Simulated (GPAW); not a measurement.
# HfN (Fm-3m) in GPAW: settings compared

The runs below take HfN through relaxation of cell and atoms, with PBEsol, PBEsol+D3, PBEsol+D3(BJ).

All numbers are computed with GPAW 26.7.0; they aren't measurements. Logs are shortened: lines on timing, memory, paths and dates and some standing lists are left out, and cuts for length are marked. The log counts tension as positive stress, the text compression.

## (1) Starting point

The structure is cubic, space group Fm-3m (No. 225). Conventional cell: a = 4.512 Å, b = 4.512 Å, c = 4.512 Å, α = 90.00°, β = 90.00°, γ = 90.00°. Around Hf (site symmetry m-3m) lie 6 N at 2.26 Å. Around N (site symmetry m-3m) lie 6 Hf at 2.26 Å.

## (2) Relaxation of cell and atoms, PBEsol

run.py reads:

```python
from ase import Atoms
from ase.filters import FrechetCellFilter
from ase.io import write
from ase.optimize import BFGS
from gpaw import GPAW, PW, setup_paths

setup_paths.insert(0, '.')

atoms = Atoms(['Hf', 'N'],
              cell=[[0.0, 2.256, 2.256],
                    [2.256, 0.0, 2.256],
                    [2.256, 2.256, 0.0]],
              scaled_positions=[[0.0, 0.0, 0.0],
                                [0.5, 0.5, 0.5]],
              pbc=True)

calc = GPAW(mode=PW(800),
            xc='PBEsol',
            kpts={'size': (10, 10, 10), 'gamma': True},
            occupations={'name': 'fermi-dirac', 'width': 0.05},
            nbands=19,
            convergence={'density': 1e-05, 'forces': 0.0001},
            maxiter=150,
            txt='gpaw.txt')
atoms.calc = calc
opt = BFGS(FrechetCellFilter(atoms), trajectory='relax.traj', logfile='-')
done = opt.run(fmax=0.02, steps=60)
calc.write('gs.gpw')
write('result.traj', atoms)
print('Converged:', done)
print('Cell:', atoms.cell.cellpar().round(4))
print('Volume:', round(atoms.get_volume(), 4))
print(atoms.get_scaled_positions().round(5))
```

Potentials or basis: PAW data sets generated in the run's folder for this functional, pw.

Started as:

```sh
$ gpaw-setup -f PBEsol Hf N
$ OMP_NUM_THREADS=1 python run.py
```

gpaw.txt:

```text
__  _  _
 | _ |_)|_||  |
 |__||  | ||/\| - 26.7.0

Input parameters:
  mode=PW(ecut=800.0),
  convergence={'density': 1e-05, 'forces': 0.0001},
  kpts=MonkhorstPack(size=(10, 10, 10), gamma=True),
  maxiter=150,
  nbands=19,
  occupations=Occupations(name='fermi-dirac', width=0.05),
  xc=XC(name='PBEsol')

Diagonalizing LCAO Hamiltonian
Converting LCAO to pw mode

              N

       Hf

Atoms  # Å, Bohr magnetons
|   | symbol |        x |        y |        z |    initial magnetic moments |
|---|--------|----------|----------|----------|-----------------------------|
| 0 |     Hf | 0.000000 | 0.000000 | 0.000000 | ( 0.0000,  0.0000,  0.0000) |
| 1 |      N | 2.256000 | 2.256000 | 2.256000 | ( 0.0000,  0.0000,  0.0000) |

Unit cell  # Å
| periodic |        x |        y |        z |  lengths |    angles |
|----------|----------|----------|----------|----------|-----------|
|      yes | 0.000000 | 2.256000 | 2.256000 | 3.190466 | 60.000000 |
|      yes | 2.256000 | 0.000000 | 2.256000 | 3.190466 | 60.000000 |
|      yes | 2.256000 | 2.256000 | 0.000000 | 3.190466 | 60.000000 |

Number of symmetries: 48
Symmetry operations  # r_c * U_cc + t_c -> r_c
|    | kind |            matrix            |
|----|------|------------------------------|
|  0 |  σ   |  1, 0, 0,  1, 0,-1,  1,-1, 0 |
|  1 |  C2  |  1, 0, 0,  1,-1, 0,  1, 0,-1 |
|  2 |  E   |  1, 0, 0,  0, 1, 0,  0, 0, 1 |
|  3 |  σ   |  1, 0, 0,  0, 0, 1,  0, 1, 0 |
|  4 |  C4  |  1, 0,-1,  1, 0, 0,  1,-1, 0 |
|  5 |  S6  |  1, 0,-1,  1,-1, 0,  1, 0, 0 |
|  6 |  σ   |  1, 0,-1,  0, 1,-1,  0, 0,-1 |
|  7 |  C3  |  1, 0,-1,  0, 0,-1,  0, 1,-1 |
|  8 |  S6  |  1,-1, 0,  1, 0, 0,  1, 0,-1 |
|  9 |  C4  |  1,-1, 0,  1, 0,-1,  1, 0, 0 |
| 10 |  C3  |  1,-1, 0,  0,-1, 1,  0,-1, 0 |
| 11 |  σ   |  1,-1, 0,  0,-1, 0,  0,-1, 1 |
| 12 |  σ   |  0, 1, 0,  1, 0, 0,  0, 0, 1 |
| 13 |  C4  |  0, 1, 0,  0, 1,-1, -1, 1, 0 |
[... 168 lines left out ...]
SCF iterations
|iter     | |      energy | eigst |  dens |force |
|---------|-|-------------|-------|-------|------|
|iter:   1| |  -22.195913 | +0.03 |       |      |
|iter:   2| |  -21.686102 | -2.43 | -0.92 |      |
|iter:   3| |  -20.502903 | -1.53 | -0.98 |      |
|iter:   4| |  -20.506679 | -3.07 | -1.63 |      |
|iter:   5| |  -20.513211 | -3.33 | -1.85 |      |
|iter:   6| |  -20.513076c| -5.22 | -2.94 |      |
|iter:   7| |  -20.513085c| -6.52 | -3.55 |      |
|iter:   8| |  -20.513085c| -7.67c| -4.12 |      |
|iter:   9| |  -20.513085c| -8.51c| -5.07c|      |
|iter:  10| |  -20.513085c| -9.55c| -5.82c|-24.06c|

Converged in 10 steps
Energy contributions relative to reference atoms: (reference = -411238.345407)

Energy contributions:
  Kinetic:          20.376231
  Coulomb:         -20.587174
  Zero:             -0.270194
  External:          0.000000
  Xc:              -20.028758
  Entropy:          -0.006379
  Spinorbit:         0.000000
  ----------------------------
  Free energy:     -20.516275
  Extrapolated:    -20.513085
[... 29 lines left out ...]
Stress tensor  # eV/Ang^3
|         x |         y |         z |
|-----------|-----------|-----------|
|  0.010083 | -0.000000 | -0.000000 |
| -0.000000 |  0.010083 | -0.000000 |
| -0.000000 | -0.000000 |  0.010083 |

Forces  # eV/Ang
|       x |        y |       z |
|---------|----------|---------|
| 0.00000 | -0.00000 | 0.00000 |  # Hf   0
| 0.00000 | -0.00000 | 0.00000 |  # N    1

Interpolating wave functions to new cell

              N

       Hf

Atoms  # Å, Bohr magnetons
|   | symbol |        x |         y |        z |    initial magnetic moments |
|---|--------|----------|-----------|----------|-----------------------------|
| 0 |     Hf | 0.000000 | -0.000000 | 0.000000 | ( 0.0000,  0.0000,  0.0000) |
| 1 |      N | 2.254135 |  2.254135 | 2.254135 | ( 0.0000,  0.0000,  0.0000) |

Unit cell  # Å
| periodic |        x |        y |        z |  lengths |    angles |
|----------|----------|----------|----------|----------|-----------|
|      yes | 0.000000 | 2.254135 | 2.254135 | 3.187828 | 60.000000 |
|      yes | 2.254135 | 0.000000 | 2.254135 | 3.187828 | 60.000000 |
|      yes | 2.254135 | 2.254135 | 0.000000 | 3.187828 | 60.000000 |

Number of symmetries: 48
Symmetry operations  # r_c * U_cc + t_c -> r_c
|    | kind |            matrix            |
|----|------|------------------------------|
|  0 |  σ   |  1, 0, 0,  1, 0,-1,  1,-1, 0 |
|  1 |  C2  |  1, 0, 0,  1,-1, 0,  1, 0,-1 |
|  2 |  E   |  1, 0, 0,  0, 1, 0,  0, 0, 1 |
|  3 |  σ   |  1, 0, 0,  0, 0, 1,  0, 1, 0 |
|  4 |  C4  |  1, 0,-1,  1, 0, 0,  1,-1, 0 |
|  5 |  S6  |  1, 0,-1,  1,-1, 0,  1, 0, 0 |
|  6 |  σ   |  1, 0,-1,  0, 1,-1,  0, 0,-1 |
|  7 |  C3  |  1, 0,-1,  0, 0,-1,  0, 1,-1 |
|  8 |  S6  |  1,-1, 0,  1, 0, 0,  1, 0,-1 |
|  9 |  C4  |  1,-1, 0,  1, 0,-1,  1, 0, 0 |
| 10 |  C3  |  1,-1, 0,  0,-1, 1,  0,-1, 0 |
| 11 |  σ   |  1,-1, 0,  0,-1, 0,  0,-1, 1 |
| 12 |  σ   |  0, 1, 0,  1, 0, 0,  0, 0, 1 |
| 13 |  C4  |  0, 1, 0,  0, 1,-1, -1, 1, 0 |
[... 168 lines left out ...]
SCF iterations
|iter     | |      energy | eigst |  dens |force |
|---------|-|-------------|-------|-------|------|
|iter:   1| |  -20.513403 | -3.21 |       |      |
|iter:   2| |  -20.513372 | -6.16 | -2.85 |      |
|iter:   3| |  -20.513264c| -5.31 | -2.89 |      |
|iter:   4| |  -20.513270c| -6.49 | -3.52 |      |
|iter:   5| |  -20.513272c| -7.75c| -4.00 |      |
|iter:   6| |  -20.513272c| -8.43c| -4.35 |      |
|iter:   7| |  -20.513272c| -9.65c| -5.78c|      |
|iter:   8| |  -20.513272c|-10.14c| -6.17c|-24.47c|

Converged in 8 steps
Energy contributions relative to reference atoms: (reference = -411238.345407)

Energy contributions:
  Kinetic:          20.839047
  Coulomb:         -20.972484
  Zero:             -0.269683
  External:          0.000000
  Xc:              -20.106968
  Entropy:          -0.006366
  Spinorbit:         0.000000
  ----------------------------
  Free energy:     -20.516455
  Extrapolated:    -20.513272
[... 29 lines left out ...]
Stress tensor  # eV/Ang^3
|         x |         y |         z |
|-----------|-----------|-----------|
|  0.005669 | -0.000000 | -0.000000 |
| -0.000000 |  0.005669 | -0.000000 |
| -0.000000 | -0.000000 |  0.005669 |

Forces  # eV/Ang
|       x |       y |       z |
|---------|---------|---------|
| 0.00000 | 0.00000 | 0.00000 |  # Hf   0
| 0.00000 | 0.00000 | 0.00000 |  # N    1

Interpolating wave functions to new cell

              N

       Hf

Atoms  # Å, Bohr magnetons
|   | symbol |        x |         y |        z |    initial magnetic moments |
|---|--------|----------|-----------|----------|-----------------------------|
| 0 |     Hf | 0.000000 | -0.000000 | 0.000000 | ( 0.0000,  0.0000,  0.0000) |
| 1 |      N | 2.251755 |  2.251755 | 2.251755 | ( 0.0000,  0.0000,  0.0000) |

Unit cell  # Å
| periodic |         x |        y |        z |  lengths |    angles |
|----------|-----------|----------|----------|----------|-----------|
|      yes | -0.000000 | 2.251755 | 2.251755 | 3.184463 | 60.000000 |
|      yes |  2.251755 | 0.000000 | 2.251755 | 3.184463 | 60.000000 |
|      yes |  2.251755 | 2.251755 | 0.000000 | 3.184463 | 60.000000 |

Number of symmetries: 48
Symmetry operations  # r_c * U_cc + t_c -> r_c
|    | kind |            matrix            |
|----|------|------------------------------|
|  0 |  σ   |  1, 0, 0,  1, 0,-1,  1,-1, 0 |
|  1 |  C2  |  1, 0, 0,  1,-1, 0,  1, 0,-1 |
|  2 |  E   |  1, 0, 0,  0, 1, 0,  0, 0, 1 |
|  3 |  σ   |  1, 0, 0,  0, 0, 1,  0, 1, 0 |
|  4 |  C4  |  1, 0,-1,  1, 0, 0,  1,-1, 0 |
|  5 |  S6  |  1, 0,-1,  1,-1, 0,  1, 0, 0 |
|  6 |  σ   |  1, 0,-1,  0, 1,-1,  0, 0,-1 |
|  7 |  C3  |  1, 0,-1,  0, 0,-1,  0, 1,-1 |
|  8 |  S6  |  1,-1, 0,  1, 0, 0,  1, 0,-1 |
|  9 |  C4  |  1,-1, 0,  1, 0,-1,  1, 0, 0 |
| 10 |  C3  |  1,-1, 0,  0,-1, 1,  0,-1, 0 |
| 11 |  σ   |  1,-1, 0,  0,-1, 0,  0,-1, 1 |
| 12 |  σ   |  0, 1, 0,  1, 0, 0,  0, 0, 1 |
| 13 |  C4  |  0, 1, 0,  0, 1,-1, -1, 1, 0 |
[... 168 lines left out ...]
SCF iterations
|iter     | |      energy | eigst |  dens |force |
|---------|-|-------------|-------|-------|------|
|iter:   1| |  -20.513617 | -3.00 |       |      |
|iter:   2| |  -20.513562 | -5.95 | -2.75 |      |
|iter:   3| |  -20.513359c| -5.11 | -2.80 |      |
|iter:   4| |  -20.513364c| -6.30 | -3.46 |      |
|iter:   5| |  -20.513367c| -7.57c| -3.96 |      |
|iter:   6| |  -20.513367c| -8.34c| -4.36 |      |
|iter:   7| |  -20.513367c| -9.47c| -5.70c|      |
|iter:   8| |  -20.513367c| -9.96c| -6.08c|-24.87c|

Converged in 8 steps
Energy contributions relative to reference atoms: (reference = -411238.345407)

Energy contributions:
  Kinetic:          21.435705
  Coulomb:         -21.469918
  Zero:             -0.268668
  External:          0.000000
  Xc:              -20.207311
  Entropy:          -0.006348
  Spinorbit:         0.000000
  ----------------------------
  Free energy:     -20.516541
  Extrapolated:    -20.513367
[... 29 lines left out ...]
Stress tensor  # eV/Ang^3
|         x |         y |         z |
|-----------|-----------|-----------|
| -0.000091 | -0.000000 | -0.000000 |
| -0.000000 | -0.000091 |  0.000000 |
| -0.000000 |  0.000000 | -0.000091 |

Forces  # eV/Ang
|        x |       y |       z |
|----------|---------|---------|
| -0.00000 | 0.00000 | 0.00000 |  # Hf   0
|  0.00000 | 0.00000 | 0.00000 |  # N    1

# Writing to gs.gpw (mode='')
```

Run time: 97 s. Hardware: 1 thread of AMD EPYC 7R43 (Zen 3), shared host; peak memory 0.21 GiB.

Results:

- Free energy: -20.5165 eV
- Relaxed volume: 11.42 Å³/atom
- Relaxed cell: a = 3.184 Å, b = 3.184 Å, c = 3.184 Å, α = 60.00°, β = 60.00°, γ = 60.00°
- Space group after relaxing (to 0.05 Å): Fm-3m (No. 225)
- Energy gained by relaxing: 0.1 meV/atom
- Ionic steps: 3
- Pressure after relaxing: 0.0 GPa
- Band gap on the k mesh: none (metal or under the smearing width)

Step by step:
| step | energy change (eV) | largest force (eV/Å) | pressure (GPa) | volume (Å³) |
| --- | --- | --- | --- | --- |
| 1 | 0.0000 | 0.0000 | -1.62 | 22.96 |
| 2 | -0.0002 | 0.0000 | -0.91 | 22.91 |
| 3 | -0.0003 | 0.0000 | 0.01 | 22.83 |

Final structure:
```
Hf N
1.0
     0.00000    2.25176    2.25176
     2.25176    0.00000    2.25176
     2.25176    2.25176    0.00000
Hf N
1 1
Direct
  0.00000 0.00000 0.00000
  0.50000 0.50000 0.50000
```

Caveat: the real-space grid changes only in steps as the cell moves. The run has no spin-orbit coupling, so splittings on Hf are missing.

[end of part 1 of 2]
